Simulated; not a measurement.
# ZrC (Fm-3m): settings compared, part 2 of 2

The steps go on from the part before.

### Step 3. Relaxation of cell and atoms, RPBE+D4

input.yaml reads:

```yaml
crystal:
  lattice:
    - [0.0, 2.365, 2.365]
    - [2.365, 0.0, 2.365]
    - [2.365, 2.365, 0.0]
  atoms:
    - { symbol: Zr, position: [0.5, 0.5, 0.5] }
    - { symbol: C, position: [0.0, 0.0, 0.0] }
kpoints:
  mp_grid: { grid: [10, 10, 10] }
scf:
  occupations: { method: fermi_dirac, width: 0.05 }
hamiltonian:
  xc: rpbe
  dispersion: d4
  pseudopotentials: { kind: all_electron, lapw: { basis_error: 0.001 } }
output:
  forces: true
  stress: true
relax:
  f_tol: 0.02
  max_steps: 60
  cell: {}
```

Potentials or basis: all-electron LAPW, scalar-relativistic.

Run with:

```
$ dft run input.yaml --threads 1 --pin off --max-ram 3072MiB --backend cpu --events-out ev --progress --plain --runs-dir out
```

Standard output:

```text
Warning: RAYON_NUM_THREADS=1 ignored (pool sized by the plan → 1); use --threads N
The last accepted step is kept in <dir> (removed where the run ends without a failure and the disk answers)
LAPW: plane waves up to 8.395 Å⁻¹, error target 1.0e-3 eV per atom; small_component_spin mean_spin; C in spheres of 1.018 Å, 6 of its electrons in bands, Dirac shells []; Zr in spheres of 1.276 Å, 30 of its electrons in bands, Dirac shells [] (how accurate: hamiltonian.pseudopotentials.lapw.basis_error, Limitations)
Engine: dft, aarch64-unknown-linux-gnu
Pseudopotentials: kind: all_electron
Pseudopotential: Zr, LAPW, valence charge 30, lapw/all_electron/scalar/gaussian/Zr, Koelling and Harmon's equation, gaussian nucleus
Pseudopotential: C, LAPW, valence charge 6, lapw/all_electron/scalar/gaussian/C, Koelling and Harmon's equation, gaussian nucleus
Functional definition: RPBE
  parameter kappa = 0.804
  parameter beta = 0.06672455060314922
  exchange = rpbe_x(kappa = kappa, mu = beta*pi^2/3)
  correlation = pbe_c(beta = beta)
Crystal: 2 atoms, lattice volume = 26.456 Å³
Basis set: ecut = 268.5311269208311 eV, 259 PW (Γ), exchange–correlation at level 2
Bands: 22, of which v1, the nominal top of the filled ones, is band 18 counted from 1 (17 counted from 0)
Symmetry: 48 space group operations
Space group: Fm-3m (ITA 225), of the structure as read, at distance tolerance 3.0e-5 Å
k-points: 47 of 1000
Non-local potential: Zr, projectors of the file, none
Non-local potential: C, projectors of the file, none
Initial density: superposition of atomic densities (chi_scale 0.1, normalization cell, long waves kept (reshape's long-wave potential 0.00 eV rms))
Initial wavefunctions: plane waves of lowest kinetic energy (no species holds an atomic orbital)
Functional: x = rpbe, c = pbe(β = 0.06672455060314922)
iter 1 solved again at ethr=1.63e-2 eV; its pass at ethr=1.00e-1 eV (dr2=5.87e0 eV) is discarded
SCF iter   1: F=—  HF=-98976.551732 eV  |F-HF|=—  |Δ(HF+E_count)|=         —  Δρ=1.22e-1  dr2=5.87e0  ethr=1.63e-2  ⟨swp⟩=2.0  Hψ=6625  notcnv=0
preconditioner: auto → none  [insulator: Δε(μ)=0.259 eV  Ē_g=18.235 eV  σ=0.050 eV  W_gap=0.51  n_scr=14 (ndim 8)  ℏωp=27.0 eV  f_vac=0.000  D(μ)=0.16/eV (n_scr^D=0)  ε∞_Penn≈3.2]
SCF iter   2: F=—  HF=-98976.001212 eV  |F-HF|=—  |Δ(HF+E_count)|=   5.51e-1  Δρ=8.95e-2  dr2=2.93e0  ethr=1.63e-2  ⟨swp⟩=3.0  Hψ=3045  notcnv=0
iter 3 solved again at ethr=7.78e-5 eV; its pass at ethr=8.14e-3 eV (dr2=2.80e-2 eV) is discarded
SCF iter   3: F=—  HF=-98974.699330 eV  |F-HF|=—  |Δ(HF+E_count)|=    1.30e0  Δρ=1.15e-2  dr2=2.82e-2  ethr=7.78e-5  ⟨swp⟩=2.1  Hψ=5228  notcnv=0
SCF iter   4: F=—  HF=-98974.701124 eV  |F-HF|=—  |Δ(HF+E_count)|=         —  Δρ=3.36e-3  dr2=3.68e-3  ethr=7.78e-5  ⟨swp⟩=2.1  Hψ=3342  notcnv=0
the basis was enlarged: its passes take 173.6 KiB over the memory plan, 1 of 1 planned eigensolver slots
SCF iter   5: F=—  HF=-98974.700832 eV  |F-HF|=—  |Δ(HF+E_count)|=   2.91e-4  Δρ=1.52e-3  dr2=5.37e-4  ethr=1.02e-5  ⟨swp⟩=2.1  Hψ=3196  notcnv=0
SCF iter   6: F=—  HF=-98974.699942 eV  |F-HF|=—  |Δ(HF+E_count)|=   8.90e-4  Δρ=2.77e-4  dr2=2.02e-5  ethr=1.49e-6  ⟨swp⟩=2.3  Hψ=3205  notcnv=0
SCF iter   7: F=—  HF=-98974.699913 eV  |F-HF|=—  |Δ(HF+E_count)|=   2.98e-5  Δρ=9.98e-5  dr2=2.53e-6  ethr=5.61e-8  ⟨swp⟩=2.2  Hψ=3197  notcnv=0
SCF iter   8: F=-98974.699910 eV  HF=-98974.699910 eV  |F-HF|=8.76e-9  |Δ(HF+E_count)|=   3.04e-6  Δρ=5.42e-6  dr2=6.02e-9  ethr=7.02e-9  ⟨swp⟩=2.2  Hψ=3200  notcnv=0
SCF 1 converged in 8 iterations: F = -98974.699910 eV  dr2 = 6.02e-9
relax step   1: F+E_penalty+E_count = -98974.69990951 eV  Δ(F+E_penalty+E_count) = +0.000e0 eV  max|allowed force component| = 1.972e-31 eV/Å  Δτ_max = 0.0000 Å  P = -6.131 GPa  Ω = 26.456 Å³  (8 SCF iters, accepted)
Crystal: 2 atoms, lattice volume = 25.037 Å³
Basis set: ecut = 278.5817139206689 eV, 259 PW (Γ), exchange–correlation at level 2
Initial density: handed on by an earlier stage of this run
[... 10 lines left out ...]
SCF 2 converged in 6 iterations: F = -98974.702628 eV  dr2 = 3.68e-10
relax step   2: F+E_penalty+E_count = -98974.70262760 eV  Δ(F+E_penalty+E_count) = -2.718e-3 eV  max|allowed force component| = 6.574e-32 eV/Å  Δτ_max = 0.0000 Å  P = +6.084 GPa  Ω = 25.037 Å³  (6 SCF iters, accepted)
Crystal: 2 atoms, lattice volume = 25.724 Å³
Basis set: ecut = 273.59863671120195 eV, 259 PW (Γ), exchange–correlation at level 2
iter 1 solved again at ethr=3.00e-7 eV; its pass at ethr=1.00e-1 eV (dr2=1.08e-4 eV) is discarded
SCF iter   1: F=—  HF=-98974.714992 eV  |F-HF|=—  |Δ(HF+E_count)|=         —  Δρ=7.61e-4  dr2=1.10e-4  ethr=3.00e-7  ⟨swp⟩=3.7  Hψ=5543  notcnv=0
preconditioner: auto → none  [insulator: Δε(μ)=0.144 eV  Ē_g=18.071 eV  σ=0.050 eV  W_gap=0.60  n_scr=14 (ndim 8)  ℏωp=27.4 eV  f_vac=0.000  D(μ)=0.27/eV (n_scr^D=0)  ε∞_Penn≈3.3]
SCF iter   2: F=—  HF=-98974.714825 eV  |F-HF|=—  |Δ(HF+E_count)|=   1.67e-4  Δρ=2.67e-4  dr2=1.11e-5  ethr=3.00e-7  ⟨swp⟩=2.3  Hψ=3195  notcnv=0
[... 4 lines left out ...]
SCF 3 converged in 5 iterations: F = -98974.714815 eV  dr2 = 5.42e-8
relax step   3: F+E_penalty+E_count = -98974.71481482 eV  Δ(F+E_penalty+E_count) = -1.219e-2 eV  max|allowed force component| = 3.831e-31 eV/Å  Δτ_max = 0.0000 Å  P = -0.259 GPa  Ω = 25.724 Å³  (5 SCF iters, accepted)
Crystal: 2 atoms, lattice volume = 25.695 Å³
Basis set: ecut = 273.80816959671773 eV, 259 PW (Γ), exchange–correlation at level 2
iter 1 solved again at ethr=3.90e-10 eV; its pass at ethr=1.00e-1 eV (dr2=1.41e-7 eV) is discarded
SCF iter   1: F=—  HF=-98974.714841 eV  |F-HF|=—  |Δ(HF+E_count)|=         —  Δρ=3.36e-5  dr2=2.46e-7  ethr=3.90e-10  ⟨swp⟩=4.9  Hψ=5635  notcnv=0
preconditioner: auto → none  [insulator: Δε(μ)=0.146 eV  Ē_g=18.079 eV  σ=0.050 eV  W_gap=0.61  n_scr=14 (ndim 8)  ℏωp=27.4 eV  f_vac=0.000  D(μ)=0.27/eV (n_scr^D=0)  ε∞_Penn≈3.3]
SCF iter   2: F=-98974.714839 eV  HF=-98974.714839 eV  |F-HF|=6.51e-8  |Δ(HF+E_count)|=   1.81e-6  Δρ=1.24e-5  dr2=4.85e-8  ethr=3.90e-10  ⟨swp⟩=3.0  Hψ=3296  notcnv=0
SCF 4 converged in 2 iterations: F = -98974.714839 eV  dr2 = 4.85e-8
relax step   4: F+E_penalty+E_count = -98974.71483879 eV  Δ(F+E_penalty+E_count) = -2.397e-5 eV  max|allowed force component| = 2.743e-31 eV/Å  Δτ_max = 0.0000 Å  P = -0.002 GPa  Ω = 25.695 Å³  (2 SCF iters, accepted)
iter 1 solved again at ethr=1.36e-10 eV; its pass at ethr=1.00e-1 eV (dr2=4.88e-8 eV) is discarded
SCF iter   1: F=—  HF=-98974.714841 eV  |F-HF|=—  |Δ(HF+E_count)|=         —  Δρ=1.24e-5  dr2=4.88e-8  ethr=1.36e-10  ⟨swp⟩=3.0  Hψ=5009  notcnv=0
preconditioner: auto → none  [insulator: Δε(μ)=0.147 eV  Ē_g=18.079 eV  σ=0.050 eV  W_gap=0.61  n_scr=14 (ndim 8)  ℏωp=27.4 eV  f_vac=0.000  D(μ)=0.27/eV (n_scr^D=0)  ε∞_Penn≈3.3]
SCF iter   2: F=-98974.714839 eV  HF=-98974.714839 eV  |F-HF|=2.35e-8  |Δ(HF+E_count)|=   1.48e-6  Δρ=7.18e-6  dr2=1.39e-8  ethr=1.36e-10  ⟨swp⟩=3.0  Hψ=3311  notcnv=0
SCF 5 converged in 2 iterations: F = -98974.714839 eV  dr2 = 1.39e-8
relax step   5: F+E_penalty+E_count = -98974.71483909 eV  Δ(F+E_penalty+E_count) = -2.950e-7 eV  max|allowed force component| = 5.095e-31 eV/Å  Δτ_max = 0.0000 Å  P = -0.004 GPa  Ω = 25.695 Å³  stress off target by 3.67e-3 GPa  SCF on the basis re-selected at this cell (its energy is not comparable with the rows above)  (2 SCF iters)
basis re-selected at this cell: Δ(F+E_penalty+E_count) = -2.950e-7 eV, ΔP = -0.002 GPa vs the last step (what re-selecting the basis moved, after the strain that the cell walked since its last selection, with what the two solves' SCF thresholds leave and, on support functions, any second-order correction that the steps lacked; it is no measure of the basis error at this ecutwfc). This SCF's stress stands 3.67e-3 GPa from its target on what of the cell is left free (relax.cell.stress_tol is 5.00e-2 GPa) and its largest allowed force component is 5.09e-31 eV/Å (relax.f_tol is 2.00e-2 eV/Å): within both
SCF converged after 2 iterations
Free energy (F): -98974.714839 eV
Harris-Foulkes:  -98974.714839 eV  (|F-HF|=2.35e-8)
Internal energy: -98974.712421 eV  (E = F + TS)
E sigma→0 (E₀):  -98974.713630 eV
Entropy (-TS):   -0.002419 eV (-1.209 meV/atom)
Fermi energy:    16.816048 eV
--- Per-component energies (eV) ---
  E_band       = -4552.040566
  E_kinetic    = 102196.488176
  E_xc         = -3267.243139
  E_electrostatic = -197902.992522  (all electrons and nuclei)
  E_disp       = -0.964935  (pairwise vdW)
  E_smearing   = -0.002419  (= −TS)
  E_closure    = 0.000000  (closes the sum)
  E_atoms      = -98956.394464  (free atoms, spherical and without spin; not in F)
  Σ components = -98974.714839   (vs F -98974.714839, Δ=0.00e0)
  Basis errors (estimates in eV, not in F): energy 3.8e-4 per atom: plane waves 3.4e-4 (2.0e-4 summed), levels above the bands 1.3e-27, relativity 3.5e-8, radial functions 4.1e-5, core shells 3.9e-13; eigenvalues (radial functions only) 2.7e-6; not estimated: angular momenta, meshes, grids; target (lapw.basis_error) 1.0e-3; muffin-tin radii C 1.008 Å, Zr 1.264 Å
--- Forces (eV/Å), atoms counted from 1 ---
  atom   1  Zr    -0.00000000     0.00000000     0.00000000
  atom   2  C     -0.00000000     0.00000000    -0.00000000
  max |Σ_I F_I| component: 1.48e-30 eV/Å
--- Stress (GPa, compression-positive) ---
       -0.003672      -0.000000      -0.000000
       -0.000000      -0.003672      -0.000000
       -0.000000      -0.000000      -0.003672
  P = ⅓ Tr σ = -0.0037 GPa (-0.037 kbar)
--- Relaxed structure (4 steps of the walk, 4 accepted, 1 SCFs on fresh bases) ---
  F+E_penalty+E_count = -98974.71483909 eV   max|allowed force component| = 5.095e-31 eV/Å   (the final SCF, on the basis selected at the relaxed cell)
  cell:  # Å, volume = 25.6948 Å³
    - [1.9378336760321936e-33, 2.3420990680781495, 2.3420990680781495]
    - [2.3420990680781495, 9.187592699098964e-34, 2.3420990680781495]
    - [2.3420990680781495, 2.3420990680781495, 1.4776578895397208e-33]
  atoms:
    - { symbol: Zr, position: [0.5, 0.5, 0.5] }
    - { symbol: C, position: [7.846569761091483e-36, -9.118986479106322e-36, -1.929832022322486e-35] }
```

Run time: 23 s. Hardware: 1 thread of Arm Neoverse V1, shared host; peak memory 0.29 GiB.

Results:

```yaml
Free_energy: -98974.7148 eV
Relaxed_volume: 12.85 Å³/atom
Relaxed_cell: a = 3.312 Å, b = 3.312 Å, c = 3.312 Å, α = 60.00°, β = 60.00°, γ = 60.00°
Space_group_after_relaxing_to_0.05_Å: Fm-3m (No. 225)
Energy_gained_by_relaxing: 7.5 meV/atom
Ionic_steps: 5
Pressure_after_relaxing: 0.0 GPa
```

The path:
```
step  energy change (eV)  largest force (eV/Å)  volume (Å³)
   1              0.0000                0.0000        26.46
   2             -0.0027                0.0000        25.04
   3             -0.0149                0.0000        25.72
   4             -0.0149                0.0000        25.69
   5             -0.0149                0.0000        25.69
```

Final structure:
```yaml
crystal:
  lattice:
    - [0.00000, 2.34210, 2.34210]
    - [2.34210, 0.00000, 2.34210]
    - [2.34210, 2.34210, 0.00000]
  atoms:
    - { symbol: Zr, position: [0.50000, 0.50000, 0.50000] }
    - { symbol: C, position: [0.00000, 0.00000, 0.00000] }
```
